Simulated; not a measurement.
# RbLiS: input, output and frames of a trajectory

Level of theory: DFT PBE, scalar-relativistic, plane waves, PAW. Cutoff 420 eV, shifted (0.5, 0.5, 0.5 steps) 2×2×2 k-points, Fermi–Dirac smearing of 0.039 eV. The mesh is coarse. No spin polarisation.

18 atoms, starting at 1.01 times the perfect crystal's volume (space group P4/nmm, the cell as given, not relaxed at this level); Nosé–Hoover thermostat at 450 K, fixed cell; 28 steps of 3 fs. The run is short and not equilibrated. The time step is on the long side.

Self-consistency was reached.

It took 66 s on 4 threads of Arm Neoverse V1, on a shared host, peak memory 0.92 GiB.

Command:
```bash
dft run input.yaml --threads 4 --pin off --max-ram 5120MiB --backend cpu --events-out ev --progress --plain --runs-dir out
```

Input:
```yaml
crystal:
  lattice:
    - [-4.4386977824, 4.4386977824, 0.0]
    - [0.0, 0.0, -7.2791031671]
    - [-4.4386977824, -8.8773955648, 0.0]
  atoms:
    - { symbol: Rb, position: [0.5, 0.3424, 0.5] }
    - { symbol: Rb, position: [0.8333333333, 0.3424, 0.1666666667] }
    - { symbol: Rb, position: [0.1666666667, 0.3424, 0.8333333333] }
    - { symbol: Rb, position: [0.0, 0.6576, 0.5] }
    - { symbol: Rb, position: [0.3333333333, 0.6576, 0.1666666667] }
    - { symbol: Rb, position: [0.6666666667, 0.6576, 0.8333333333] }
    - { symbol: Li, position: [0.3333333333, 0.0, 0.6666666667] }
    - { symbol: Li, position: [0.6666666667, 0.0, 0.3333333333] }
    - { symbol: Li, position: [0.0, 0.0, 0.0] }
    - { symbol: Li, position: [0.1666666667, 0.0, 0.3333333333] }
    - { symbol: Li, position: [0.5, 0.0, 0.0] }
    - { symbol: Li, position: [0.8333333333, 0.0, 0.6666666667] }
    - { symbol: S, position: [0.5, 0.8202, 0.5] }
    - { symbol: S, position: [0.8333333333, 0.8202, 0.1666666667] }
    - { symbol: S, position: [0.1666666667, 0.8202, 0.8333333333] }
    - { symbol: S, position: [0.0, 0.1798, 0.5] }
    - { symbol: S, position: [0.3333333333, 0.1798, 0.1666666667] }
    - { symbol: S, position: [0.6666666667, 0.1798, 0.8333333333] }
basis:
  ecutwfc: 420
kpoints:
  mp_grid: { grid: [2, 2, 2], shift: [0.5, 0.5, 0.5] }
hamiltonian:
  xc: pbe
scf:
  occupations: { method: fermi_dirac, width: 0.0388 }
  lower_state_search: "off"
  convergence: { dr2_threshold: 1.0e-07 }
output:
  forces: true
  stress: true
md:
  timestep: 3.0
  n_steps: 28
  ensemble: nvt_nose_hoover
  temperature: 450.0
  initial_velocities: maxwell_boltzmann
  seed: 2358
```

Output (its end):
```
...
SCF converged after 6 iterations
Free energy (F): -26265.559521 eV
Harris-Foulkes:  -26265.559521 eV  (|F-HF|=8.81e-9)
Internal energy: -26265.559521 eV  (E = F + TS)
E sigma→0 (E₀):  -26265.559521 eV
Fermi energy:    5.781465 eV
--- Per-component energies (eV) ---
  E_band       = -944.305946
  E_kinetic    = 1938.542563
  E_local      = -4441.960032  (includes V_loc(G=0)·N_el)
  E_nonlocal   = 1009.830800
  E_hartree    = 1160.172708
  E_xc         = -1441.295390
  E_vxc        = -1443.284533  (∫ρ·V_xc dr)
  E_paw        = -19436.071903  (= ΣΔE_a)
  E_vpaw       = -327.780306  (= ΣTr[D̂ρ^β])
  E_aug_tail   = 0.000086  (compensation charges beyond the density's cutoff)
  E_ewald      = -5054.778353
  E_smearing   = -0.000000  (= −TS)
  E_closure    = -0.000000  (closes the sum)
  Σ components = -26265.559521   (vs F -26265.559521, Δ=0.00e0)
--- Forces (eV/Å), atoms counted from 1 ---
  atom   1  Rb    -0.08899668    -0.03247886     0.22298322
  atom   2  Rb    -0.23051078    -0.45387756    -0.19722298
  atom   3  Rb     0.33757740    -0.20176779     0.29548765
  atom   4  Rb    -0.43858901    -0.08839360     0.12563393
  atom   5  Rb     0.14932319     0.22227612    -0.18702610
  atom   6  Rb     0.21231001     0.15320001     0.12306035
  atom   7  Li     0.15349415    -0.29829505    -0.05159509
  atom   8  Li    -0.07970780     0.07613091    -0.19689272
  atom   9  Li    -0.32672952     0.26434300     0.25533303
  atom  10  Li     0.08897141     0.03947821     0.28222317
  atom  11  Li    -0.27783354    -0.52666253     0.13009144
  atom  12  Li    -0.02106725    -0.06521363    -0.33851250
  atom  13  S     -0.19970601     0.07999323    -0.13692432
  atom  14  S      0.23526159    -0.21867210    -0.39475689
  atom  15  S      0.13716488     0.27033618     0.49486192
  atom  16  S     -0.05837166     0.02620228    -0.01482784
  atom  17  S      0.38295094     0.28503109    -0.27038621
  atom  18  S      0.02446734     0.46837739    -0.14152948
  max |Σ_I F_I| component: 8.65e-6 eV/Å
--- Stress (GPa, compression-positive) ---
        0.848164       0.168188      -0.093950
        0.168187       0.527505       0.207815
       -0.093950       0.207815       0.413162
  P = ⅓ Tr σ = 0.5963 GPa (5.963 kbar)
--- MD trajectory: 28 steps, t = 0.0 → 84.0 fs ---
  final state: T = 241.7 K   F+E_penalty+E_count = -26265.55952061 eV   E_kin = 0.531018 eV
  conserved energy: peak-to-peak 3.768e-3 eV (2.093e-4 eV/atom) over 84.0 fs
```

Frames along the run (Å, eV/Å; dE is the potential energy from the first frame):

```xyz
18
Lattice="-4.439 4.439 0.000 0.000 0.000 -7.279 -4.439 -8.877 0.000" Properties=species:S:1:pos:R:3:forces:R:3 pbc="T T T" time_fs=0.00 dE_eV=0.0000 T_K=450
Rb   -4.439   -2.219   -2.492    0.000    0.000    0.050
Rb   -4.439    2.219   -2.492    0.000    0.000    0.050
Rb   -4.439   -6.658   -2.492    0.000    0.000    0.050
Rb   -2.219   -4.439   -4.787    0.000    0.000   -0.050
Rb   -2.219    0.000   -4.787    0.000    0.000   -0.050
Rb   -6.658   -4.439   -4.787    0.000    0.000   -0.050
Li   -4.439   -4.439    0.000    0.000    0.000    0.000
Li   -4.439    0.000    0.000    0.000    0.000    0.000
Li    0.000    0.000    0.000    0.000    0.000    0.000
Li   -2.219   -2.219    0.000    0.000    0.000    0.000
Li   -2.219    2.219    0.000    0.000    0.000    0.000
Li   -6.658   -2.219    0.000    0.000    0.000    0.000
S    -4.439   -2.219   -5.970    0.000    0.000   -0.153
S    -4.439    2.219   -5.970    0.000    0.000   -0.153
S    -4.439   -6.658   -5.970    0.000    0.000   -0.153
S    -2.219   -4.439   -1.309    0.000    0.000    0.153
S    -2.219    0.000   -1.309    0.000    0.000    0.153
S    -6.658   -4.439   -1.309    0.000    0.000    0.153
18
Lattice="-4.439 4.439 0.000 0.000 0.000 -7.279 -4.439 -8.877 0.000" Properties=species:S:1:pos:R:3:forces:R:3 pbc="T T T" time_fs=9.00 dE_eV=0.1415 T_K=386
Rb   -4.439   -2.218   -2.503   -0.003   -0.114    0.075
Rb   -4.426    2.238   -2.473   -0.041    0.023    0.008
Rb   -4.454   -6.639   -2.520    0.009   -0.028    0.076
Rb   -2.186   -4.430   -4.784   -0.050   -0.059   -0.113
Rb   -2.229   -0.015   -4.783   -0.020    0.012    0.077
Rb   -6.680   -4.454   -4.794    0.102    0.077   -0.126
Li   -4.388   -4.559   -0.019   -0.094    0.224    0.029
Li   -4.400   -0.033   -0.086   -0.230   -0.073    0.233
Li   -0.119    0.011    0.010    0.310    0.041   -0.007
Li   -2.172   -2.173    0.057   -0.167   -0.189   -0.071
Li   -2.338    2.056    0.062    0.256    0.399   -0.103
Li   -6.671   -2.301   -0.079    0.076    0.104    0.183
S    -4.438   -2.206   -5.930    0.112   -0.034   -0.269
S    -4.423    2.240   -5.927   -0.133   -0.064   -0.232
S    -4.415   -6.653   -6.025   -0.181   -0.207    0.008
S    -2.207   -4.439   -1.303    0.060    0.027    0.094
S    -2.258    0.000   -1.302    0.119   -0.063    0.124
S    -6.644   -4.452   -1.287   -0.127   -0.077    0.014
18
Lattice="-4.439 4.439 0.000 0.000 0.000 -7.279 -4.439 -8.877 0.000" Properties=species:S:1:pos:R:3:forces:R:3 pbc="T T T" time_fs=15.00 dE_eV=0.3341 T_K=300
Rb   -4.440   -2.217   -2.509   -0.003   -0.177    0.087
Rb   -4.418    2.250   -2.460   -0.066    0.033   -0.006
Rb   -4.464   -6.626   -2.538    0.017   -0.049    0.089
Rb   -2.164   -4.425   -4.783   -0.088   -0.087   -0.138
Rb   -2.235   -0.025   -4.780   -0.028    0.021    0.153
Rb   -6.694   -4.463   -4.799    0.166    0.125   -0.162
Li   -4.360   -4.627   -0.030   -0.140    0.369    0.009
Li   -4.387   -0.060   -0.130   -0.368   -0.121    0.352
Li   -0.181    0.021    0.016    0.462    0.058   -0.009
Li   -2.149   -2.152    0.092   -0.246   -0.278   -0.114
Li   -2.404    1.969    0.097    0.400    0.599   -0.157
Li   -6.676   -2.350   -0.121    0.100    0.192    0.289
S    -4.437   -2.197   -5.906    0.171   -0.044   -0.316
S    -4.414    2.253   -5.901   -0.239   -0.086   -0.246
S    -4.401   -6.652   -6.062   -0.267   -0.351    0.144
S    -2.199   -4.439   -1.299    0.082    0.032    0.055
S    -2.283    0.000   -1.295    0.214   -0.116    0.074
S    -6.637   -4.461   -1.273   -0.167   -0.120   -0.103
18
Lattice="-4.439 4.439 0.000 0.000 0.000 -7.279 -4.439 -8.877 0.000" Properties=species:S:1:pos:R:3:forces:R:3 pbc="T T T" time_fs=24.00 dE_eV=0.5683 T_K=195
Rb   -4.441   -2.217   -2.518    0.004   -0.239    0.099
Rb   -4.406    2.269   -2.441   -0.101    0.025   -0.002
Rb   -4.478   -6.607   -2.565    0.033   -0.087    0.111
Rb   -2.131   -4.418   -4.782   -0.147   -0.112   -0.141
Rb   -2.245   -0.039   -4.774   -0.025    0.047    0.219
Rb   -6.713   -4.476   -4.809    0.246    0.184   -0.181
Li   -4.330   -4.692   -0.047   -0.175    0.523   -0.032
Li   -4.402   -0.111   -0.163   -0.408   -0.127    0.430
Li   -0.229    0.041    0.025    0.548    0.036   -0.031
Li   -2.139   -2.147    0.132   -0.282   -0.311   -0.172
Li   -2.463    1.897    0.135    0.506    0.728   -0.220
Li   -6.673   -2.404   -0.156    0.096    0.304    0.381
S    -4.431   -2.185   -5.877    0.197   -0.088   -0.361
S    -4.406    2.270   -5.866   -0.365   -0.108   -0.246
S    -4.386   -6.659   -6.114   -0.330   -0.478    0.347
S    -2.184   -4.438   -1.290    0.055    0.020    0.010
S    -2.315   -0.004   -1.284    0.320   -0.169    0.027
S    -6.629   -4.478   -1.253   -0.172   -0.149   -0.239
18
Lattice="-4.439 4.439 0.000 0.000 0.000 -7.279 -4.439 -8.877 0.000" Properties=species:S:1:pos:R:3:forces:R:3 pbc="T T T" time_fs=30.00 dE_eV=0.6058 T_K=180
Rb   -4.441   -2.219   -2.523    0.012   -0.252    0.104
Rb   -4.398    2.281   -2.428   -0.125    0.000    0.012
Rb   -4.488   -6.595   -2.582    0.047   -0.119    0.131
Rb   -2.110   -4.414   -4.782   -0.188   -0.118   -0.117
Rb   -2.252   -0.049   -4.769   -0.012    0.078    0.218
Rb   -6.725   -4.484   -4.816    0.286    0.210   -0.169
Li   -4.321   -4.704   -0.059   -0.178    0.528   -0.023
Li   -4.438   -0.153   -0.159   -0.274   -0.066    0.403
Li   -0.228    0.056    0.029    0.500   -0.022   -0.061
Li   -2.149   -2.163    0.148   -0.245   -0.259   -0.201
Li   -2.472    1.893    0.147    0.492    0.690   -0.247
Li   -6.665   -2.422   -0.157    0.074    0.325    0.376
S    -4.424   -2.178   -5.862    0.161   -0.152   -0.381
S    -4.406    2.281   -5.847   -0.393   -0.129   -0.256
S    -4.380   -6.669   -6.144   -0.330   -0.432    0.444
S    -2.173   -4.438   -1.284   -0.011    0.002   -0.010
S    -2.333   -0.008   -1.276    0.337   -0.172    0.044
S    -6.626   -4.491   -1.243   -0.151   -0.113   -0.269
18
Lattice="-4.439 4.439 0.000 0.000 0.000 -7.279 -4.439 -8.877 0.000" Properties=species:S:1:pos:R:3:forces:R:3 pbc="T T T" time_fs=39.00 dE_eV=0.5312 T_K=217
Rb   -4.442   -2.223   -2.531    0.027   -0.228    0.111
Rb   -4.388    2.301   -2.409   -0.167   -0.067    0.038
Rb   -4.503   -6.578   -2.607    0.073   -0.173    0.169
Rb   -2.080   -4.408   -4.783   -0.248   -0.109   -0.047
Rb   -2.262   -0.063   -4.760    0.023    0.144    0.153
Rb   -6.741   -4.495   -4.828    0.321    0.225   -0.116
Li   -4.325   -4.674   -0.080   -0.157    0.368    0.058
Li   -4.514   -0.221   -0.116    0.073    0.106    0.267
Li   -0.181    0.076    0.028    0.307   -0.155   -0.111
Li   -2.187   -2.210    0.154   -0.117   -0.096   -0.223
Li   -2.440    1.950    0.142    0.374    0.485   -0.245
Li   -6.647   -2.419   -0.123    0.020    0.259    0.268
S    -4.411   -2.171   -5.848    0.033   -0.307   -0.387
S    -4.413    2.294   -5.822   -0.337   -0.174   -0.299
S    -4.378   -6.693   -6.181   -0.278   -0.154    0.517
S    -2.158   -4.437   -1.276   -0.166   -0.034   -0.030
S    -2.352   -0.018   -1.263    0.313   -0.130    0.097
S    -6.624   -4.513   -1.233   -0.094    0.041   -0.220
18
Lattice="-4.439 4.439 0.000 0.000 0.000 -7.279 -4.439 -8.877 0.000" Properties=species:S:1:pos:R:3:forces:R:3 pbc="T T T" time_fs=45.00 dE_eV=0.4844 T_K=243
Rb   -4.442   -2.226   -2.535    0.033   -0.189    0.119
Rb   -4.382    2.313   -2.395   -0.199   -0.128    0.048
Rb   -4.512   -6.567   -2.623    0.096   -0.209    0.196
Rb   -2.061   -4.405   -4.784   -0.287   -0.093    0.014
Rb   -2.268   -0.072   -4.753    0.054    0.195    0.081
Rb   -6.750   -4.501   -4.837    0.326    0.221   -0.064
Li   -4.337   -4.630   -0.090   -0.121    0.205    0.126
Li   -4.563   -0.261   -0.069    0.296    0.249    0.126
Li   -0.129    0.081    0.022    0.142   -0.234   -0.128
Li   -2.220   -2.249    0.144   -0.007    0.036   -0.217
Li   -2.394    2.020    0.123    0.260    0.282   -0.207
Li   -6.633   -2.401   -0.083   -0.027    0.181    0.152
S    -4.401   -2.170   -5.844   -0.080   -0.435   -0.368
S    -4.422    2.300   -5.810   -0.250   -0.204   -0.339
S    -4.381   -6.712   -6.199   -0.218    0.091    0.538
S    -2.149   -4.436   -1.270   -0.269   -0.064   -0.032
S    -2.361   -0.027   -1.253    0.297   -0.085    0.111
S    -6.625   -4.528   -1.230   -0.046    0.182   -0.156
18
Lattice="-4.439 4.439 0.000 0.000 0.000 -7.279 -4.439 -8.877 0.000" Properties=species:S:1:pos:R:3:forces:R:3 pbc="T T T" time_fs=54.00 dE_eV=0.5073 T_K=242
Rb   -4.443   -2.234   -2.541    0.030   -0.117    0.137
Rb   -4.374    2.331   -2.375   -0.248   -0.236    0.039
Rb   -4.525   -6.552   -2.646    0.141   -0.250    0.233
Rb   -2.034   -4.401   -4.785   -0.344   -0.057    0.107
Rb   -2.278   -0.083   -4.742    0.103    0.267   -0.035
Rb   -6.762   -4.508   -4.851    0.311    0.200    0.024
Li   -4.366   -4.546   -0.094   -0.036   -0.021    0.192
Li   -4.607   -0.297    0.012    0.491    0.450   -0.128
Li   -0.039    0.066   -0.001   -0.102   -0.252   -0.086
Li   -2.271   -2.303    0.109    0.148    0.217   -0.167
Li   -2.301    2.150    0.076    0.085   -0.083   -0.096
Li   -6.616   -2.356   -0.009   -0.097    0.082   -0.035
S    -4.389   -2.178   -5.844   -0.236   -0.607   -0.311
S    -4.441    2.306   -5.798   -0.098   -0.235   -0.389
S    -4.389   -6.738   -6.215   -0.112    0.370    0.549
S    -2.142   -4.437   -1.263   -0.358   -0.115   -0.012
S    -2.369   -0.042   -1.235    0.287   -0.016    0.072
S    -6.626   -4.546   -1.227    0.035    0.403   -0.092
18
Lattice="-4.439 4.439 0.000 0.000 0.000 -7.279 -4.439 -8.877 0.000" Properties=species:S:1:pos:R:3:forces:R:3 pbc="T T T" time_fs=60.00 dE_eV=0.5693 T_K=221
Rb   -4.443   -2.239   -2.545    0.018   -0.073    0.152
Rb   -4.370    2.342   -2.360   -0.276   -0.311    0.014
Rb   -4.534   -6.544   -2.660    0.177   -0.264    0.252
Rb   -2.017   -4.398   -4.786   -0.378   -0.036    0.154
Rb   -2.284   -0.090   -4.735    0.131    0.298   -0.101
Rb   -6.768   -4.512   -4.860    0.290    0.183    0.076
Li   -4.388   -4.488   -0.085    0.031   -0.128    0.203
Li   -4.608   -0.294    0.060    0.517    0.526   -0.276
Li    0.018    0.040   -0.021   -0.247   -0.177   -0.007
Li   -2.296   -2.328    0.074    0.218    0.299   -0.103
Li   -2.232    2.236    0.037   -0.012   -0.341    0.009
Li   -6.609   -2.320    0.040   -0.130    0.044   -0.147
S    -4.384   -2.192   -5.849   -0.306   -0.649   -0.277
S    -4.456    2.306   -5.796   -0.007   -0.248   -0.407
S    -4.396   -6.751   -6.218   -0.040    0.447    0.539
S    -2.142   -4.439   -1.258   -0.359   -0.143    0.009
S    -2.370   -0.052   -1.223    0.285    0.023    0.017
S    -6.626   -4.553   -1.227    0.088    0.551   -0.107
18
Lattice="-4.439 4.439 0.000 0.000 0.000 -7.279 -4.439 -8.877 0.000" Properties=species:S:1:pos:R:3:forces:R:3 pbc="T T T" time_fs=69.00 dE_eV=0.6452 T_K=197
Rb   -4.442   -2.249   -2.548   -0.015   -0.031    0.175
Rb   -4.366    2.357   -2.339   -0.294   -0.407   -0.051
Rb   -4.545   -6.532   -2.680    0.240   -0.263    0.272
Rb   -1.995   -4.394   -4.785   -0.417   -0.025    0.182
Rb   -2.293   -0.097   -4.724    0.157    0.305   -0.168
Rb   -6.775   -4.517   -4.874    0.253    0.161    0.127
Li   -4.419   -4.413   -0.052    0.120   -0.220    0.165
Li   -4.561   -0.241    0.107    0.418    0.468   -0.370
Li    0.079   -0.015   -0.052   -0.401    0.008    0.145
Li   -2.315   -2.336    0.013    0.244    0.323    0.033
Li   -2.128    2.331   -0.020   -0.117   -0.657    0.167
Li   -6.612   -2.261    0.100   -0.133    0.019   -0.273
S    -4.382   -2.226   -5.862   -0.340   -0.518   -0.259
S    -4.478    2.302   -5.800    0.100   -0.260   -0.415
S    -4.408   -6.761   -6.212    0.048    0.433    0.513
S    -2.149   -4.446   -1.250   -0.287   -0.145    0.028
S    -2.366   -0.067   -1.203    0.290    0.086   -0.081
S    -6.625   -4.552   -1.229    0.133    0.719   -0.190
18
Lattice="-4.439 4.439 0.000 0.000 0.000 -7.279 -4.439 -8.877 0.000" Properties=species:S:1:pos:R:3:forces:R:3 pbc="T T T" time_fs=75.00 dE_eV=0.6442 T_K=205
Rb   -4.442   -2.255   -2.550   -0.044   -0.022    0.193
Rb   -4.365    2.365   -2.324   -0.283   -0.447   -0.107
Rb   -4.552   -6.526   -2.692    0.282   -0.246    0.282
Rb   -1.982   -4.392   -4.784   -0.432   -0.038    0.172
Rb   -2.298   -0.101   -4.718    0.162    0.284   -0.189
Rb   -6.778   -4.519   -4.883    0.232    0.153    0.138
Li   -4.433   -4.375   -0.018    0.155   -0.252    0.102
Li   -4.502   -0.174    0.116    0.264    0.329   -0.338
Li    0.097   -0.053   -0.065   -0.428    0.129    0.224
Li   -2.312   -2.322   -0.028    0.207    0.256    0.136
Li   -2.063    2.357   -0.049   -0.175   -0.720    0.208
Li   -6.622   -2.219    0.125   -0.100    0.002   -0.325
S    -4.385   -2.256   -5.875   -0.311   -0.309   -0.242
S    -4.491    2.296   -5.808    0.158   -0.257   -0.411
S    -4.415   -6.763   -6.201    0.092    0.379    0.501
S    -2.158   -4.452   -1.245   -0.206   -0.103    0.023
S    -2.359   -0.077   -1.190    0.310    0.149   -0.151
S    -6.623   -4.542   -1.233    0.118    0.714   -0.216
18
Lattice="-4.439 4.439 0.000 0.000 0.000 -7.279 -4.439 -8.877 0.000" Properties=species:S:1:pos:R:3:forces:R:3 pbc="T T T" time_fs=84.00 dE_eV=0.5943 T_K=242
Rb   -4.443   -2.265   -2.551   -0.089   -0.032    0.223
Rb   -4.365    2.373   -2.302   -0.231   -0.454   -0.197
Rb   -4.560   -6.518   -2.709    0.338   -0.202    0.295
Rb   -1.965   -4.389   -4.780   -0.439   -0.088    0.126
Rb   -2.304   -0.105   -4.710    0.149    0.222   -0.187
Rb   -6.782   -4.521   -4.895    0.212    0.153    0.123
Li   -4.440   -4.341    0.041    0.153   -0.298   -0.052
Li   -4.389   -0.044    0.099   -0.080    0.076   -0.197
Li    0.085   -0.098   -0.063   -0.327    0.264    0.255
Li   -2.290   -2.277   -0.076    0.089    0.039    0.282
Li   -1.982    2.330   -0.075   -0.278   -0.527    0.130
Li   -6.646   -2.156    0.131   -0.021   -0.065   -0.339
S    -4.396   -2.308   -5.899   -0.200    0.080   -0.137
S    -4.509    2.281   -5.830    0.235   -0.219   -0.395
S    -4.425   -6.757   -6.174    0.137    0.270    0.495
S    -2.176   -4.463   -1.235   -0.058    0.026   -0.015
S    -2.342   -0.088   -1.174    0.383    0.285   -0.270
S    -6.616   -4.512   -1.243    0.024    0.468   -0.142
```